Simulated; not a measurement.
This run on TlCrTe2 needs a look.

input.yaml

```yaml
crystal:
  lattice:
    - [4.1098329924, 0.0, 0.0]
    - [-2.0549164962, 3.5592197767, 0.0]
    - [0.0, 0.0, 7.94888338]
  atoms:
    - { symbol: Tl, position: [0.0, 0.0, 0.0] }
    - { symbol: Te, position: [0.3333333333, 0.6666666667, 0.31669738] }
    - { symbol: Te, position: [0.6666666667, 0.3333333333, 0.68330262] }
    - { symbol: Cr, position: [0.0, 0.0, 0.5], spin: 3.0 }
hamiltonian:
  xc: r2scan
  pseudopotentials: { kind: paw }
magnetization:
  spin_polarized: true
kpoints:
  mp_grid: { grid: [8, 8, 4] }
  band_path:
    path:
      - [[0.0, 0.0, 0.0], [0.5, 0.0, 0.0], [0.3333333333, 0.3333333333, 0.0], [0.0, 0.0, 0.0], [0.0, 0.0, 0.5], [0.5, 0.0, 0.5], [0.3333333333, 0.3333333333, 0.5], [0.0, 0.0, 0.5]]
      - [[0.5, 0.0, 0.5], [0.5, 0.0, 0.0]]
      - [[0.3333333333, 0.3333333333, 0.0], [0.3333333333, 0.3333333333, 0.5]]
    npoints: 14
scf:
  occupations: { method: fermi_dirac, width: 0.05 }
  n_extra_bands: 10
  mixing: { algorithm: anderson, beta: 1.0, ndim: 1, preconditioner: none }
  max_iter: 80
output:
  forces: true
  stress: true
  eigenvalues: true
  fatbands: true
```

Potentials or basis: built-in PAW.

Launch:

```sh
$ dft run input.yaml --threads 2 --pin off --max-ram 5632MiB --backend cpu --events-out ev --progress --plain --runs-dir out
```

Output:

```text
Warning: RAYON_NUM_THREADS=2 ignored (pool sized by the plan → 2); use --threads N
scf.n_extra_bands = 10 over 30 filled bands (N_el = 59.0): the run solves 40 bands
Engine: dft, x86_64-unknown-linux-gnu
Pseudopotentials: kind: paw
Pseudopotential: Tl, paw, valence charge 13, recommended cutoff 500 eV (meta_gga), Tl.paw
Pseudopotential: Te, paw, valence charge 16, recommended cutoff 500 eV (meta_gga), Te.paw
[... 40 lines left out ...]
SCF iter  11: F=—  HF=-61286.841496 eV  |F-HF|=—  |Δ(HF+E_count)|=    1.78e4  Δρ=1.71e0 (↑1.71e0 ↓1.71e0)  dr2=3.94e4  dr2_τ=1.37e3  dr2_m=1.23e-2  M=-0.064 μB ∫|m|=0.226 μB  β_m=1.00  ethr=8.47e-5  ⟨swp⟩=46.0  Hψ=144504  notcnv=783  defer=688
SCF iter  12: F=—  HF=-43473.706494 eV  |F-HF|=—  |Δ(HF+E_count)|=    1.78e4  Δρ=1.71e0 (↑1.71e0 ↓1.71e0)  dr2=3.94e4  dr2_τ=1.37e3  dr2_m=1.01e-2  M=0.044 μB ∫|m|=0.044 μB  β_m=1.00  ethr=8.47e-5  ⟨swp⟩=35.3  Hψ=97152  notcnv=0  defer=706
SCF iter  13: F=—  HF=-61309.264782 eV  |F-HF|=—  |Δ(HF+E_count)|=    1.78e4  Δρ=1.71e0 (↑1.71e0 ↓1.71e0)  dr2=3.94e4  dr2_τ=1.37e3  dr2_m=9.29e-3  M=0.046 μB ∫|m|=0.207 μB  β_m=1.00  ethr=8.47e-5  ⟨swp⟩=46.0  Hψ=144009  notcnv=784  defer=688
SCF iter  14: F=—  HF=-43482.365408 eV  |F-HF|=—  |Δ(HF+E_count)|=    1.78e4  Δρ=1.71e0 (↑1.71e0 ↓1.71e0)  dr2=3.94e4  dr2_τ=1.37e3  dr2_m=1.01e-2  M=-0.080 μB ∫|m|=0.080 μB  β_m=1.00  ethr=8.47e-5  ⟨swp⟩=34.8  Hψ=96188  notcnv=0  defer=720
SCF iter  15: F=—  HF=-61290.934984 eV  |F-HF|=—  |Δ(HF+E_count)|=    1.78e4  Δρ=1.71e0 (↑1.71e0 ↓1.71e0)  dr2=3.94e4  dr2_τ=1.37e3  dr2_m=1.16e-2  M=0.161 μB ∫|m|=0.265 μB  β_m=1.00  ethr=8.47e-5  ⟨swp⟩=46.0  Hψ=145298  notcnv=782  defer=688
SCF iter  16: F=—  HF=-43445.059693 eV  |F-HF|=—  |Δ(HF+E_count)|=    1.78e4  Δρ=1.71e0 (↑1.71e0 ↓1.71e0)  dr2=3.94e4  dr2_τ=1.37e3  dr2_m=1.10e-2  M=0.093 μB ∫|m|=0.093 μB  β_m=1.00  ethr=8.47e-5  ⟨swp⟩=35.3  Hψ=96179  notcnv=1  defer=702
SCF iter  17: F=—  HF=-61284.442006 eV  |F-HF|=—  |Δ(HF+E_count)|=    1.78e4  Δρ=1.71e0 (↑1.71e0 ↓1.71e0)  dr2=3.94e4  dr2_τ=1.37e3  dr2_m=4.23e-2  M=-0.321 μB ∫|m|=0.364 μB  β_m=1.00  ethr=8.47e-5  ⟨swp⟩=46.0  Hψ=145054  notcnv=782  defer=688
Error: SIGTERM received: cancelled by the caller after 17 completed SCF iterations
```

Q: How did it end, and where is the flaw?

A: The run was cut off at its time limit. The input holds a flaw that was put in on purpose: mixing far too strong (scf.mixing = algorithm anderson, beta 1.0, ndim 1, preconditioner none).

Of two timed runs behind this (inputs of 4 atoms; 1 unconverged or failed), the shorter lasted 61 s of wall time and the longer 3.6 min, on 2 threads of Intel Xeon Platinum 8488C (Sapphire Rapids). The hosts were shared, so the times are rough. The program was a development build.
